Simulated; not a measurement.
# TiRh (P4/mmm): further runs

Runs on TiRh. Level: PBEsol. Tasks: single point, equation of state.

All numbers are computed with an electronic-structure code; they aren't measurements. Logs are shortened: lines on timing, memory, paths and dates and some standing lists are left out, and cuts for length are marked.

### 1 The structure

It takes space group P4/mmm (No. 123, tetragonal). The conventional cell has a = 2.988 Å, b = 2.988 Å, c = 3.350 Å, α = 90.00°, β = 90.00°, γ = 90.00°. Around Rh (site symmetry 4/mmm) lie 8 Ti at 2.70 Å and 4 Rh at 2.99 Å. Ti (site symmetry 4/mmm) has 8 Rh at 2.70 Å and 4 Ti at 2.99 Å as nearest neighbours.

### 2 Single point, PBEsol, 14.06 Å³/atom (volume scaled by 0.94)

Contents of input.yaml:

```yaml
crystal:
  lattice:
    - [2.9270032928, 0.0, 0.0]
    - [0.0, 2.9270032928, 0.0]
    - [0.0, 0.0, 3.2816134642]
  atoms:
    - { symbol: Rh, position: [0.0, 0.0, 0.0] }
    - { symbol: Ti, position: [0.5, 0.5, 0.5] }
hamiltonian:
  xc: pbesol
  pseudopotentials: { kind: paw }
kpoints:
  mp_grid: { grid: [9, 9, 8] }
scf:
  occupations: { method: fermi_dirac, width: 0.05 }
output:
  forces: true
  stress: true
  eigenvalues: true
  write_density: true
  write_potential: true
  elf: true
  volumetric_format: npy
```

Potentials or basis: built-in PAW.

Command:

```bash
$ dft run input.yaml --threads 2 --pin off --max-ram 5632MiB --backend cpu --events-out ev --progress --plain --runs-dir out
```

Standard output:

```text
Warning: RAYON_NUM_THREADS=2 ignored (pool sized by the plan → 2); use --threads N
Engine: dft, x86_64-unknown-linux-gnu
Pseudopotentials: kind: paw
Pseudopotential: Rh, paw, valence charge 17, recommended cutoff 420 eV (normal), Rh.paw
Pseudopotential: Ti, paw, valence charge 12, recommended cutoff 420 eV (normal), Ti.paw
Functional definition: PBEsol
  exchange = pbesol_x
  correlation = pbesol_c
Crystal: 2 atoms, lattice volume = 28.115 Å³
Basis set: ecut = 420 eV, 543 PW (Γ), exchange–correlation on 40×40×48 points (8 copies of the dense FFT grid, shifted against one another)
Bands: 19, of which v1, the nominal top of the filled ones, is band 15 counted from 1 (14 counted from 0)
Symmetry: 16 space group operations
Space group: P4/mmm (ITA 123), of the structure as read, at distance tolerance 3.0e-5 Å
k-points: 75 of 648
Non-local potential: Rh, projectors of the file, l = 0: 3, l = 1: 2, l = 2: 2, l = 3: 1
Non-local potential: Ti, projectors of the file, l = 0: 3, l = 1: 2, l = 2: 3, l = 3: 1
PAW form: soft (Blöchl's): semilocal exchange-correlation on the pseudo side does not see the compensation charge
PAW frozen core: Rh, regenerated for the run's functional, and the local potential with it (the file was generated under x = pbe(κ = 0.804, μ = 0.2195149727645171), c = pbe(β = 0.06672455060314922))
PAW frozen core: Ti, regenerated for the run's functional, and the local potential with it (the file was generated under x = pbe(κ = 0.804, μ = 0.2195149727645171), c = pbe(β = 0.06672455060314922))
PAW one-centre angular grid: Rh, 590 points (default); XC on 64 Gauss nodes
PAW one-centre angular grid: Ti, 590 points (default); XC on 64 Gauss nodes
Initial density: superposition of atomic densities (neutral atoms: chi_scale 0, normalization atom), corrected by the library's trained network
Initial wavefunctions: pseudopotential atomic-orbital guess
Functional: x = pbesol(κ = 0.804, μ = 0.12345679012345678), c = pbesol(β = 0.046)
SCF iter   1: F=—  HF=-8814.137360 eV  |F-HF|=—  |Δ(HF+E_count)|=         —  Δρ=1.13e-2  dr2=3.63e-2  ethr=1.77e-3  ⟨swp⟩=4.1  Hψ=5598  notcnv=0
preconditioner: auto → none  [metal: Δε(μ)=0.022 eV  Ē_g=5.006 eV  σ=0.050 eV  W_gap=0.11  n_scr=6 (ndim 8)  ℏωp=25.3 eV  f_vac=0.000  D(μ)=2.41/eV (n_scr^D=28)  sad-step TF]
SCF iter   2: F=—  HF=-8814.131817 eV  |F-HF|=—  |Δ(HF+E_count)|=   5.54e-3  Δρ=5.57e-3  dr2=1.03e-2  ethr=1.25e-4  ⟨swp⟩=2.0  Hψ=2306  notcnv=0
SCF iter   3: F=—  HF=-8814.129888 eV  |F-HF|=—  |Δ(HF+E_count)|=   1.93e-3  Δρ=7.41e-4  dr2=2.12e-4  ethr=3.55e-5  ⟨swp⟩=2.0  Hψ=2192  notcnv=0
SCF iter   4: F=—  HF=-8814.129881 eV  |F-HF|=—  |Δ(HF+E_count)|=   7.14e-6  Δρ=1.57e-4  dr2=5.19e-6  ethr=7.31e-7  ⟨swp⟩=1.3  Hψ=1477  notcnv=0
SCF iter   5: F=—  HF=-8814.129857 eV  |F-HF|=—  |Δ(HF+E_count)|=   2.37e-5  Δρ=2.78e-5  dr2=1.54e-7  ethr=1.79e-8  ⟨swp⟩=2.3  Hψ=2189  notcnv=0
SCF iter   6: F=-8814.129857 eV  HF=-8814.129857 eV  |F-HF|=1.98e-9  |Δ(HF+E_count)|=   3.26e-8  Δρ=4.20e-6  dr2=2.67e-9  ethr=3.45e-10  ⟨swp⟩=7.1  Hψ=7820  notcnv=0
SCF 1 converged in 6 iterations: F = -8814.129857 eV  dr2 = 2.67e-9
SCF converged after 6 iterations
Free energy (F): -8814.129857 eV
Harris-Foulkes:  -8814.129857 eV  (|F-HF|=1.98e-9)
Internal energy: -8814.110200 eV  (E = F + TS)
E sigma→0 (E₀):  -8814.120029 eV
Entropy (-TS):   -0.019657 eV (-9.828 meV/atom)
Fermi energy:    19.740301 eV
--- Per-component energies (eV) ---
  E_band       = -224.767547
  E_kinetic    = 849.653029
  E_local      = -2366.595970  (includes V_loc(G=0)·N_el)
  E_nonlocal   = 364.674817
  E_hartree    = 885.937319
  E_xc         = -319.492693
  E_vxc        = -402.376044  (∫ρ·V_xc dr)
  E_paw        = -4546.190049  (= ΣΔE_a)
  E_vpaw       = -442.001546  (= ΣTr[D̂ρ^β])
  E_aug_tail   = 0.000903  (compensation charges beyond the density's cutoff)
  E_ewald      = -3682.513140
  E_core_change = 0.415584  (= ΣΔE_core)
  E_smearing   = -0.019657  (= −TS)
  E_closure    = -0.000000  (closes the sum)
  Σ components = -8814.129857   (vs F -8814.129857, Δ=0.00e0)
--- Forces (eV/Å), atoms counted from 1 ---
  atom   1  Rh    -0.00000000    -0.00000000     0.00000000
  atom   2  Ti     0.00000000     0.00000000     0.00000000
  max |Σ_I F_I| component: 8.28e-30 eV/Å
--- Stress (GPa, compression-positive) ---
        4.943698       0.000000       0.000000
        0.000000       4.943698       0.000000
        0.000000       0.000000       8.270536
  P = ⅓ Tr σ = 6.0526 GPa (60.526 kbar)
--- Band table (eV; the first three rows and the last of 75) ---
  k-point 0: bands = ["-59.1888", "-37.3546", "-27.0919", "-27.0540", "-27.0540", "-13.6583", "-13.5389", "-13.5389", "12.0014", "14.0838", "14.2134", "17.1184", "17.1184", "17.8572", "20.0789", "21.0744", "22.5029", "22.6255", "22.6255"]
  k-point 1: bands = ["-59.1884", "-37.3541", "-27.0965", "-27.0531", "-27.0531", "-13.6805", "-13.5397", "-13.5397", "12.2758", "14.2579", "14.3254", "17.1387", "17.1387", "17.9147", "19.8505", "21.0299", "22.2534", "22.2534", "22.4058"]
  k-point 2: bands = ["-59.1874", "-37.3530", "-27.1076", "-27.0509", "-27.0509", "-13.7339", "-13.5417", "-13.5417", "13.0286", "14.6323", "14.7231", "17.2006", "17.2006", "18.0635", "19.2736", "20.7870", "21.4856", "21.4856", "22.1628"]
  k-point 74: bands = ["-59.1612", "-37.2695", "-27.1961", "-27.1954", "-27.1031", "-13.8484", "-13.8468", "-13.7290", "15.2277", "15.5831", "15.6600", "17.6214", "17.8018", "17.9113", "18.6867", "19.5479", "22.1324", "22.6919", "27.9667"]
```

Wall time 7.4 s (2 threads of Intel Xeon at 2.50GHz (Skylake/Cascade Lake), shared host); peak memory 0.37 GiB.

Results:

* Free energy: -8814.1299 eV
* Pressure: 6.1 GPa
* Band gap on the k mesh: none (metal or under the smearing width)

Caveat: the PAW data sets come from PBE, with cores solved anew for the run's functional, which leaves a small shift of forces and pressure.

### 3 Single point, PBEsol, 14.36 Å³/atom (volume scaled by 0.96)

Contents of input.yaml:

```yaml
crystal:
  lattice:
    - [2.9476166712, 0.0, 0.0]
    - [0.0, 2.9476166712, 0.0]
    - [0.0, 0.0, 3.3047241796]
  atoms:
    - { symbol: Rh, position: [0.0, 0.0, 0.0] }
    - { symbol: Ti, position: [0.5, 0.5, 0.5] }
hamiltonian:
  xc: pbesol
  pseudopotentials: { kind: paw }
kpoints:
  mp_grid: { grid: [9, 9, 8] }
scf:
  occupations: { method: fermi_dirac, width: 0.05 }
output:
  forces: true
  stress: true
  eigenvalues: true
```

Potentials or basis: built-in PAW.

Command:

```bash
$ dft run input.yaml --threads 2 --pin off --max-ram 5632MiB --backend cpu --events-out ev --progress --plain --runs-dir out
```

It took 5.9 s on 2 threads of Intel Xeon at 2.50GHz (Skylake/Cascade Lake), shared host; peak memory 0.35 GiB.

It converged, with:

```yaml
Free_energy: -8814.1434 eV
Pressure: 1.3 GPa
Band_gap_on_the_k_mesh: none (metal or under the smearing width)
```

Caveat: the PAW data sets come from PBE, with cores solved anew for the run's functional, which leaves a small shift of forces and pressure.

### 4 Single point, PBEsol, 14.66 Å³/atom (volume scaled by 0.98)

Changes to input.yaml since step 3:

```diff
@@ -2,5 +2,5 @@
   lattice:
-    - [2.9476166712, 0.0, 0.0]
-    - [0.0, 2.9476166712, 0.0]
-    - [0.0, 0.0, 3.3047241796]
+    - [2.9679457045, 0.0, 0.0]
+    - [0.0, 2.9679457045, 0.0]
+    - [0.0, 0.0, 3.3275161011]
   atoms:
```

Command:

```bash
$ dft run input.yaml --threads 2 --pin off --max-ram 5632MiB --backend cpu --events-out ev --progress --plain --runs-dir out
```

Wall time 5.5 s (2 threads of Intel Xeon at 2.50GHz (Skylake/Cascade Lake), shared host); peak memory 0.36 GiB.

Results (log left out):

```yaml
Free_energy: -8814.1403 eV
Pressure: -2.9 GPa
Band_gap_on_the_k_mesh: none (metal or under the smearing width)
```

Caveat: the PAW data sets come from PBE, with cores solved anew for the run's functional, which leaves a small shift of forces and pressure.

### 5 Single point, PBEsol, 14.95 Å³/atom

Changes to input.yaml since step 4:

```diff
@@ -2,5 +2,5 @@
   lattice:
-    - [2.9679457045, 0.0, 0.0]
-    - [0.0, 2.9679457045, 0.0]
-    - [0.0, 0.0, 3.3275161011]
+    - [2.988, 0.0, 0.0]
+    - [0.0, 2.988, 0.0]
+    - [0.0, 0.0, 3.35]
   atoms:
@@ -19 +19,5 @@
   eigenvalues: true
+  write_density: true
+  write_potential: true
+  elf: true
+  volumetric_format: npy
```

Command:

```bash
$ dft run input.yaml --threads 2 --pin off --max-ram 5632MiB --backend cpu --events-out ev --progress --plain --runs-dir out
```

It took 9 s on 2 threads of Intel Xeon at 2.50GHz (Skylake/Cascade Lake), shared host; peak memory 0.37 GiB.

It converged, with:

```
Free energy            : -8814.1221 eV
Pressure               : -6.7 GPa
Band gap on the k mesh : none (metal or under the smearing width)
```

Caveat: the PAW data sets come from PBE, with cores solved anew for the run's functional, which leaves a small shift of forces and pressure.

### 6 Single point, PBEsol, 15.25 Å³/atom (volume scaled by 1.02)

Changes to input.yaml since step 5:

```diff
@@ -2,5 +2,5 @@
   lattice:
-    - [2.988, 0.0, 0.0]
-    - [0.0, 2.988, 0.0]
-    - [0.0, 0.0, 3.35]
+    - [3.0077886562, 0.0, 0.0]
+    - [0.0, 3.0077886562, 0.0]
+    - [0.0, 0.0, 3.372186077]
   atoms:
@@ -19,5 +19 @@
   eigenvalues: true
-  write_density: true
-  write_potential: true
-  elf: true
-  volumetric_format: npy
```

Potentials or basis: built-in PAW.

Command:

```bash
$ dft run input.yaml --threads 2 --pin off --max-ram 5632MiB --backend cpu --events-out ev --progress --plain --runs-dir out
```

It took 5.7 s on 2 threads of Intel Xeon at 2.50GHz (Skylake/Cascade Lake), shared host; peak memory 0.36 GiB.

The run converged. Its results:

| Property | Result |
| --- | --- |
| Free energy | -8814.0906 eV |
| Pressure | -10.1 GPa |
| Band gap on the k mesh | none (metal or under the smearing width) |

Caveat: the PAW data sets come from PBE, with cores solved anew for the run's functional, which leaves a small shift of forces and pressure.

### 7 Single point, PBEsol, 15.55 Å³/atom (volume scaled by 1.04)

Changes to input.yaml since step 6:

```diff
@@ -2,5 +2,5 @@
   lattice:
-    - [3.0077886562, 0.0, 0.0]
-    - [0.0, 3.0077886562, 0.0]
-    - [0.0, 0.0, 3.372186077]
+    - [3.0273202986, 0.0, 0.0]
+    - [0.0, 3.0273202986, 0.0]
+    - [0.0, 0.0, 3.3940840028]
   atoms:
```

Command:

```bash
$ dft run input.yaml --threads 2 --pin off --max-ram 5632MiB --backend cpu --events-out ev --progress --plain --runs-dir out
```

Wall time 7.3 s (2 threads of Intel Xeon at 2.50GHz (Skylake/Cascade Lake), shared host); peak memory 0.37 GiB.

Results (log left out):

```yaml
Free_energy: -8814.0471 eV
Pressure: -13.1 GPa
Band_gap_on_the_k_mesh: none (metal or under the smearing width)
```

Caveat: the PAW data sets come from PBE, with cores solved anew for the run's functional, which leaves a small shift of forces and pressure.

### 8 Single point, PBEsol, 15.85 Å³/atom (volume scaled by 1.06)

Changes to input.yaml since step 7:

```diff
@@ -2,5 +2,5 @@
   lattice:
-    - [3.0273202986, 0.0, 0.0]
-    - [0.0, 3.0273202986, 0.0]
-    - [0.0, 0.0, 3.3940840028]
+    - [3.0466031134, 0.0, 0.0]
+    - [0.0, 3.0466031134, 0.0]
+    - [0.0, 0.0, 3.4157029551]
   atoms:
```

Command:

```bash
$ dft run input.yaml --threads 2 --pin off --max-ram 5632MiB --backend cpu --events-out ev --progress --plain --runs-dir out
```

Run time: 5.8 s. Hardware: 2 threads of Intel Xeon at 2.50GHz (Skylake/Cascade Lake), shared host; peak memory 0.37 GiB.

It converged, with:

* Free energy: -8813.9930 eV
* Pressure: -15.8 GPa
* Band gap on the k mesh: none (metal or under the smearing width)

Caveat: the PAW data sets come from PBE, with cores solved anew for the run's functional, which leaves a small shift of forces and pressure.

### 9 Equation of state, PBEsol

Potentials or basis: built-in PAW.

This step only gathers the single runs of the series.

What came out:

* Equilibrium volume: 14.45 Å³/atom
* Bulk modulus at fixed shape and positions: 209 GPa
* Pressure derivative of the bulk modulus: 4.4

Energy against volume, from the lowest point:
| volume (Å³/atom) | energy (meV/atom) |
| --- | --- |
| 14.057 | 6.79 |
| 14.356 | 0.00 |
| 14.656 | 1.58 |
| 14.955 | 10.65 |
| 15.254 | 26.41 |
| 15.553 | 48.15 |
| 15.852 | 75.24 |

Caveat: the cell was scaled at fixed shape and fractional positions, which overstates the stiffness of a crystal with free parameters, most of all of layers and chains.
